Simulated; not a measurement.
Two inputs for Na2CS3

Cell: a computed structure from the Materials Project (it need not be an observed phase), its atoms then relaxed with r2SCAN in this cell.

```cif
data_Na2CS3
_symmetry_space_group_name_H-M 'C2/c'
_symmetry_Int_Tables_number 15
_cell_length_a 10.1643
_cell_length_b 6.3951
_cell_length_c 8.6287
_cell_angle_alpha 90.000
_cell_angle_beta 107.219
_cell_angle_gamma 90.000
loop_
_atom_site_label
_atom_site_type_symbol
_atom_site_symmetry_multiplicity
_atom_site_Wyckoff_symbol
_atom_site_fract_x
_atom_site_fract_y
_atom_site_fract_z
Na Na 8 f 0.6285 0.2046 0.6079
C C 4 e 0.5000 0.5950 0.7500
S7 S 4 e 0.5000 0.8645 0.7500
S9 S 8 f 0.8692 0.9586 0.6157
```

One atom of each set is listed; the run and its k-mesh use a cell of 12 atoms with edges of 6.00, 6.00, 8.63 Å.

Reference run. Level of theory: DFT, r2SCAN, plane waves and PAW, scalar-relativistic, 500 eV cutoff, Γ-centred 5×5×4 k-points, Fermi–Dirac smearing 0.02 eV.

Q: The input is changed as follows: `basis.ecutwfc`: not typed → 25.7 Ry; `hamiltonian.pseudopotentials`: {kind: paw} → {kind: paw, source: dft}. What happens to V_zz (10²¹ V/m²) and η?

A: 

```csv
site,V_zz reference,η reference,V_zz changed,η changed
Na,0.47,0.73,0.46,0.71
C,3.38,0.08,3.46,0.06
S7,18.95,0.83,18.77,0.84
S9,18.72,0.81,18.56,0.81
```

The largest change of V_zz is on S7, from 18.95 to 18.77. In per cent, |V_zz| changes by +2 on C, -1 on S (all sites that start above 0.5). The changed run reads another set of PAW files. New warnings: cutoff below recommended. In the changed run the cutoff of 350 eV lies below the one recommended for these PAW files, yet the gradients stay close to the reference.

Of two timed runs behind this (inputs of 12 atoms), the shorter took 17 s of wall time and the longer 57 s, on 4 threads of Arm Neoverse V1. Launch command: `dft run input.yaml --threads 4 --pin off --max-ram 8192MiB --backend cpu --events-out ev --progress --plain --runs-dir out`. The hosts were shared with other jobs. The program was a development build.
